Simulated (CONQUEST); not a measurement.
GaP:

```
CELL_PARAMETERS angstrom
3.85409 0.00000 0.00000
0.00000 3.85409 0.00000
0.00000 0.00000 5.45050
ATOMIC_POSITIONS crystal
Ga 0.00000 0.00000 0.00000
Ga 0.50000 0.50000 0.50000
P 0.00000 0.50000 0.25000
P 0.50000 0.00000 0.75000
```

Program: CONQUEST 1.3. Alike in all runs: task single point; level PBE; no spin polarisation; cell as given; smearing fermi-dirac 0.05 eV.

Q: Order these runs on this cell by their band gap on the k mesh, lowest first.
A. potentials or basis PseudoDojo NC PBE, SZ, grid cutoff 120 Ha; k mesh 7 × 7 × 5
B. potentials or basis PseudoDojo NC PBE, DZP, grid cutoff 120 Ha; k mesh 7 × 7 × 5
C. potentials or basis PseudoDojo NC PBE, SZP, grid cutoff 120 Ha; k mesh 6 × 6 × 4

A: B (1.54 eV), C (1.71 eV), A (2.12 eV).

Caveats: the basis of atomic orbitals isn't converged, which shifts pressures, moduli and gaps; the atomic basis is small (some runs); the run breaks the cell's symmetry a little (some runs); the box holds several primitive cells, so bands are folded and the points are those of the box's own zone (some runs); an odd mesh through Γ misses points on the zone boundary, where band edges often lie (some runs).

A k mesh can miss the band edges, odd and even meshes differently.

Run times: 3 timed runs behind this (PBE single point) took 24 to 97 s of wall time each, on one thread of Intel Xeon 6975P-C (Granite Rapids) or Intel Xeon Platinum 8259CL (Skylake/Cascade Lake). Launch command: `Conquest`. The hosts were shared with other jobs.
